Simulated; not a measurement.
# Bi (Im-3m): a series of runs

The runs below take Bi through single point, equation of state, with LDA.

Everything below comes from runs of the program. Logs are shortened: lines on timing, memory, paths and dates and some standing lists are left out, and cuts for length are marked.

**1. Starting point**

Symmetry: Im-3m, No. 229, cubic system. The conventional cell has a = 3.963 Å, b = 3.963 Å, c = 3.963 Å, α = 90.00°, β = 90.00°, γ = 90.00°. Around Bi (site symmetry m-3m) lie 8 Bi at 3.43 Å.

This isn't the form of Bi at room conditions, which is rhombohedral.

**2. Single point, LDA, 29.25 Å³/atom (volume scaled by 0.94)**

Contents of input.yaml:

```yaml
crystal:
  lattice:
    - [-1.9409818243, 1.9409818243, 1.9409818243]
    - [1.9409818243, -1.9409818243, 1.9409818243]
    - [1.9409818243, 1.9409818243, -1.9409818243]
  atoms:
    - { symbol: Bi, position: [0.0, 0.0, 0.0] }
kpoints:
  mp_grid: { grid: [9, 9, 9] }
scf:
  occupations: { method: fermi_dirac, width: 0.05 }
hamiltonian:
  xc: lda
  pseudopotentials: { kind: all_electron, lapw: { basis_error: 0.001 } }
output:
  forces: true
  stress: true
  eigenvalues: true
```

Potentials or basis: all-electron LAPW, scalar-relativistic.

Command:

```sh
dft run input.yaml --threads 1 --pin off --max-ram 3072MiB --backend cpu --events-out ev --progress --plain --runs-dir out
```

Output:

```text
Warning: RAYON_NUM_THREADS=1 ignored (pool sized by the plan → 1); use --threads N
LAPW: plane waves up to 6.653 Å⁻¹, error target 1.0e-3 eV per atom; small_component_spin mean_spin; Bi in spheres of 1.681 Å, 37 of its electrons in bands, Dirac shells [] (how accurate: hamiltonian.pseudopotentials.lapw.basis_error, Limitations)
Engine: dft, x86_64-unknown-linux-gnu
Pseudopotentials: kind: all_electron
Pseudopotential: Bi, LAPW, valence charge 37, lapw/all_electron/scalar/gaussian/Bi, Koelling and Harmon's equation, gaussian nucleus
Functional definition: SPW92
  exchange = slater_x
  correlation = pw_c
Crystal: 1 atoms, lattice volume = 29.250 Å³
Basis set: ecut = 168.62865622083675 eV, 141 PW (Γ), exchange–correlation at level 2
Bands: 23, of which v1, the nominal top of the filled ones, is band 19 counted from 1 (18 counted from 0)
Symmetry: 48 space group operations
Space group: Im-3m (ITA 229), of the structure as read, at distance tolerance 3.1e-5 Å
k-points: 35 of 729
Non-local potential: Bi, projectors of the file, none
Initial density: superposition of atomic densities (chi_scale 0.1, normalization cell)
Initial wavefunctions: plane waves of lowest kinetic energy (no species holds an atomic orbital)
Functional: x = slater, c = lda
iter 1 solved again at ethr=1.05e-5 eV; its pass at ethr=1.00e-1 eV (dr2=3.88e-3 eV) is discarded
SCF iter   1: F=—  HF=-585395.440238 eV  |F-HF|=—  |Δ(HF+E_count)|=         —  Δρ=4.75e-3  dr2=3.92e-3  ethr=1.05e-5  ⟨swp⟩=3.8  Hψ=5365  notcnv=0
preconditioner: auto → Kerker (q_TF=auto, 2.837 Å⁻¹)  [metal: Δε(μ)=0.047 eV  Ē_g=24.234 eV  σ=0.050 eV  W_gap=0.23  n_scr=12 (ndim 8)  ℏωp=26.6 eV  f_vac=0.000  D(μ)=0.64/eV (n_scr^D=0)]
SCF iter   2: F=—  HF=-585395.432087 eV  |F-HF|=—  |Δ(HF+E_count)|=   8.15e-3  Δρ=2.98e-3  dr2=1.73e-3  ethr=1.05e-5  ⟨swp⟩=2.0  Hψ=2333  notcnv=0
SCF iter   3: F=—  HF=-585395.431633 eV  |F-HF|=—  |Δ(HF+E_count)|=   4.55e-4  Δρ=1.62e-3  dr2=5.77e-4  ethr=4.67e-6  ⟨swp⟩=2.0  Hψ=2333  notcnv=0
SCF iter   4: F=—  HF=-585395.431668 eV  |F-HF|=—  |Δ(HF+E_count)|=   3.49e-5  Δρ=7.59e-4  dr2=1.46e-4  ethr=1.56e-6  ⟨swp⟩=2.0  Hψ=2333  notcnv=0
iter 5 solved again at ethr=3.88e-8 eV; its pass at ethr=3.93e-7 eV (dr2=1.44e-5 eV) is discarded
SCF iter   5: F=—  HF=-585395.431709 eV  |F-HF|=—  |Δ(HF+E_count)|=   4.18e-5  Δρ=2.11e-4  dr2=1.44e-5  ethr=3.88e-8  ⟨swp⟩=2.0  Hψ=3966  notcnv=0
SCF iter   6: F=—  HF=-585395.431711 eV  |F-HF|=—  |Δ(HF+E_count)|=   2.10e-6  Δρ=6.38e-5  dr2=1.59e-6  ethr=3.88e-8  ⟨swp⟩=2.0  Hψ=2333  notcnv=0
SCF iter   7: F=—  HF=-585395.431711 eV  |F-HF|=—  |Δ(HF+E_count)|=   2.20e-8  Δρ=2.05e-5  dr2=1.87e-7  ethr=4.31e-9  ⟨swp⟩=2.0  Hψ=2333  notcnv=0
SCF iter   8: F=-585395.431711 eV  HF=-585395.431711 eV  |F-HF|=3.03e-9  |Δ(HF+E_count)|=   6.40e-9  Δρ=4.89e-6  dr2=5.38e-9  ethr=5.04e-10  ⟨swp⟩=2.0  Hψ=2333  notcnv=0
SCF 1 converged in 8 iterations: F = -585395.431711 eV  dr2 = 5.38e-9
SCF converged after 8 iterations
Free energy (F): -585395.431711 eV
Harris-Foulkes:  -585395.431711 eV  (|F-HF|=3.03e-9)
Internal energy: -585395.427124 eV  (E = F + TS)
E sigma→0 (E₀):  -585395.429418 eV
Entropy (-TS):   -0.004588 eV (-4.588 meV/atom)
Fermi energy:    16.915828 eV
--- Per-component energies (eV) ---
  E_band       = -2572.190523
  E_kinetic    = 677478.759796
  E_xc         = -10493.001814
  E_electrostatic = -1252381.185106  (all electrons and nuclei)
  E_smearing   = -0.004588  (= −TS)
  E_closure    = 0.000000  (closes the sum)
  E_atoms      = -585390.955634  (free atoms, spherical and without spin; not in F)
  Σ components = -585395.431711   (vs F -585395.431711, Δ=0.00e0)
  Basis errors (estimates in eV, not in F): energy 2.4e-4 per atom: plane waves 2.4e-4 (1.2e-4 summed), levels above the bands 4.9e-93, relativity 1.2e-8, radial functions 4.5e-6, core shells 1.6e-9; eigenvalues (radial functions only) 2.7e-5; not estimated: angular momenta, meshes, grids; target (lapw.basis_error) 1.0e-3; muffin-tin radii Bi 1.681 Å
--- Forces (eV/Å), atoms counted from 1 ---
  atom   1  Bi    -0.00000000     0.00000000    -0.00000000
  max |Σ_I F_I| component: 5.42e-31 eV/Å
--- Stress (GPa, compression-positive) ---
        0.230778       0.000000       0.000000
        0.000000       0.230778      -0.000000
        0.000000      -0.000000       0.230778
  P = ⅓ Tr σ = 0.2308 GPa (2.308 kbar)
--- Band table (eV; the first three rows and the last of 35) ---
  k-point 0: bands = ["-136.5461", "-131.7872", "-131.7872", "-131.7872", "-131.7870", "-131.7870", "-131.7870", "-131.7867", "-74.6613", "-74.6613", "-74.6613", "-6.1555", "-6.1555", "-6.1555", "-5.9947", "-5.9947", "2.8159", "22.3144", "22.3144", "22.3144", "26.8245", "27.3659", "27.3659"]
  k-point 1: bands = ["-136.5461", "-131.7872", "-131.7872", "-131.7872", "-131.7870", "-131.7870", "-131.7870", "-131.7867", "-74.6616", "-74.6614", "-74.6613", "-6.1615", "-6.1461", "-6.1257", "-6.0014", "-5.9957", "3.0573", "20.2116", "21.6149", "22.0791", "25.8570", "26.5709", "27.1471"]
  k-point 2: bands = ["-136.5461", "-131.7872", "-131.7872", "-131.7872", "-131.7870", "-131.7870", "-131.7870", "-131.7867", "-74.6623", "-74.6617", "-74.6612", "-6.1764", "-6.1277", "-6.0491", "-6.0140", "-5.9983", "3.7676", "16.8910", "20.2991", "21.4782", "24.4422", "25.6346", "27.3842"]
  k-point 34: bands = ["-136.5461", "-131.7872", "-131.7872", "-131.7872", "-131.7870", "-131.7870", "-131.7870", "-131.7867", "-74.6633", "-74.6633", "-74.6633", "-6.1663", "-6.1607", "-5.9270", "-5.9270", "-5.9248", "8.3190", "14.7075", "15.0142", "15.0142", "20.4847", "21.1292", "32.0508"]
```

It took 2.7 s on 1 thread of AMD EPYC 7R13 (Zen 3), shared host; peak memory 0.26 GiB.

What came out:

| Property | Result |
| --- | --- |
| Free energy | -585395.4317 eV |
| Pressure | 0.2 GPa |
| Band gap on the k mesh | none (metal or under the smearing width) |

Caveat: spin-orbit coupling is left out, which moves the levels of the heavy elements.

**3. Single point, LDA, 29.87 Å³/atom (volume scaled by 0.96)**

Edit input.yaml of step 2 so:

```diff
@@ -2,5 +2,5 @@
   lattice:
-    - [-1.9409818243, 1.9409818243, 1.9409818243]
-    - [1.9409818243, -1.9409818243, 1.9409818243]
-    - [1.9409818243, 1.9409818243, -1.9409818243]
+    - [-1.9546511608, 1.9546511608, 1.9546511608]
+    - [1.9546511608, -1.9546511608, 1.9546511608]
+    - [1.9546511608, 1.9546511608, -1.9546511608]
   atoms:
```

Potentials or basis: all-electron LAPW, scalar-relativistic.

Command:

```sh
dft run input.yaml --threads 1 --pin off --max-ram 3072MiB --backend cpu --events-out ev --progress --plain --runs-dir out
```

Wall time 3 s (1 thread of AMD EPYC 7R13 (Zen 3), shared host); peak memory 0.26 GiB.

The run converged. Its results:

| Quantity | Value |
| --- | --- |
| Free energy | -585395.4300 eV |
| Pressure | -1.1 GPa |
| Band gap on the k mesh | none (metal or under the smearing width) |

Caveat: spin-orbit coupling is left out, which moves the levels of the heavy elements.

**4. Single point, LDA, 30.49 Å³/atom (volume scaled by 0.98)**

Edit input.yaml of step 3 so:

```diff
@@ -2,5 +2,5 @@
   lattice:
-    - [-1.9546511608, 1.9546511608, 1.9546511608]
-    - [1.9546511608, -1.9546511608, 1.9546511608]
-    - [1.9546511608, 1.9546511608, -1.9546511608]
+    - [-1.9681319396, 1.9681319396, 1.9681319396]
+    - [1.9681319396, -1.9681319396, 1.9681319396]
+    - [1.9681319396, 1.9681319396, -1.9681319396]
   atoms:
```

Command:

```sh
dft run input.yaml --threads 1 --pin off --max-ram 3072MiB --backend cpu --events-out ev --progress --plain --runs-dir out
```

It took 2.7 s on 1 thread of AMD EPYC 7R13 (Zen 3), shared host; peak memory 0.26 GiB.

Results (log left out):

```yaml
Free_energy: -585395.4236 eV
Pressure: -2.2 GPa
Band_gap_on_the_k_mesh: none (metal or under the smearing width)
```

Caveat: spin-orbit coupling is left out, which moves the levels of the heavy elements.

**5. Single point, LDA, 31.12 Å³/atom**

Edit input.yaml of step 4 so:

```diff
@@ -2,5 +2,5 @@
   lattice:
-    - [-1.9681319396, 1.9681319396, 1.9681319396]
-    - [1.9681319396, -1.9681319396, 1.9681319396]
-    - [1.9681319396, 1.9681319396, -1.9681319396]
+    - [-1.9814305318, 1.9814305318, 1.9814305318]
+    - [1.9814305318, -1.9814305318, 1.9814305318]
+    - [1.9814305318, 1.9814305318, -1.9814305318]
   atoms:
```

Command:

```sh
dft run input.yaml --threads 1 --pin off --max-ram 3072MiB --backend cpu --events-out ev --progress --plain --runs-dir out
```

Run time: 2.4 s. Hardware: 1 thread of AMD EPYC 7R13 (Zen 3), shared host; peak memory 0.26 GiB.

It converged, with:

| Property | Result |
| --- | --- |
| Free energy | -585395.4128 eV |
| Pressure | -3.3 GPa |
| Band gap on the k mesh | none (metal or under the smearing width) |

Caveat: spin-orbit coupling is left out, which moves the levels of the heavy elements.

**6. Single point, LDA, 31.74 Å³/atom (volume scaled by 1.02)**

Edit input.yaml of step 5 so:

```diff
@@ -2,5 +2,5 @@
   lattice:
-    - [-1.9814305318, 1.9814305318, 1.9814305318]
-    - [1.9814305318, -1.9814305318, 1.9814305318]
-    - [1.9814305318, 1.9814305318, -1.9814305318]
+    - [-1.9945529707, 1.9945529707, 1.9945529707]
+    - [1.9945529707, -1.9945529707, 1.9945529707]
+    - [1.9945529707, 1.9945529707, -1.9945529707]
   atoms:
```

Potentials or basis: all-electron LAPW, scalar-relativistic.

Command:

```sh
dft run input.yaml --threads 1 --pin off --max-ram 3072MiB --backend cpu --events-out ev --progress --plain --runs-dir out
```

Wall time 2.4 s (1 thread of AMD EPYC 7R13 (Zen 3), shared host); peak memory 0.26 GiB.

The run converged. Its results:

- Free energy: -585395.3982 eV
- Pressure: -4.2 GPa
- Band gap on the k mesh: none (metal or under the smearing width)

Caveat: spin-orbit coupling is left out, which moves the levels of the heavy elements.

**7. Single point, LDA, 32.36 Å³/atom (volume scaled by 1.04)**

Edit input.yaml of step 6 so:

```diff
@@ -2,5 +2,5 @@
   lattice:
-    - [-1.9945529707, 1.9945529707, 1.9945529707]
-    - [1.9945529707, -1.9945529707, 1.9945529707]
-    - [1.9945529707, 1.9945529707, -1.9945529707]
+    - [-2.0075049763, 2.0075049763, 2.0075049763]
+    - [2.0075049763, -2.0075049763, 2.0075049763]
+    - [2.0075049763, 2.0075049763, -2.0075049763]
   atoms:
```

Command:

```sh
dft run input.yaml --threads 1 --pin off --max-ram 3072MiB --backend cpu --events-out ev --progress --plain --runs-dir out
```

Wall time 2.4 s (1 thread of AMD EPYC 7R13 (Zen 3), shared host); peak memory 0.26 GiB.

The run converged. Its results:

```yaml
Free_energy: -585395.3803 eV
Pressure: -5.0 GPa
Band_gap_on_the_k_mesh: none (metal or under the smearing width)
```

Caveat: spin-orbit coupling is left out, which moves the levels of the heavy elements.

**8. Single point, LDA, 32.98 Å³/atom (volume scaled by 1.06)**

Edit input.yaml of step 7 so:

```diff
@@ -2,5 +2,5 @@
   lattice:
-    - [-2.0075049763, 2.0075049763, 2.0075049763]
-    - [2.0075049763, -2.0075049763, 2.0075049763]
-    - [2.0075049763, 2.0075049763, -2.0075049763]
+    - [-2.020291977, 2.020291977, 2.020291977]
+    - [2.020291977, -2.020291977, 2.020291977]
+    - [2.020291977, 2.020291977, -2.020291977]
   atoms:
```

Command:

```sh
dft run input.yaml --threads 1 --pin off --max-ram 3072MiB --backend cpu --events-out ev --progress --plain --runs-dir out
```

It took 2.3 s on 1 thread of AMD EPYC 7R13 (Zen 3), shared host; peak memory 0.26 GiB.

The run converged. Its results:

```
Free energy            : -585395.3594 eV
Pressure               : -5.7 GPa
Band gap on the k mesh : none (metal or under the smearing width)
```

Caveat: spin-orbit coupling is left out, which moves the levels of the heavy elements.

**9. Equation of state, LDA**

Potentials or basis: all-electron LAPW, scalar-relativistic.

No new run: the results of the series are fitted here.

What came out:

| Property | Result |
| --- | --- |
| Equilibrium volume | 29.36 Å³/atom (rough: see the caveat) |
| Bulk modulus | 65 GPa (rough) |

Energy against volume, from the lowest point:
```csv
volume (Å³/atom),energy (meV/atom)
29.250,0.00
29.872,1.67
30.495,8.14
31.117,18.92
31.739,33.51
32.362,51.45
32.984,72.32
```

Caveat: the minimum lies near or beyond the end of the volumes run; spin-orbit coupling is left out, which moves the levels of the heavy elements.
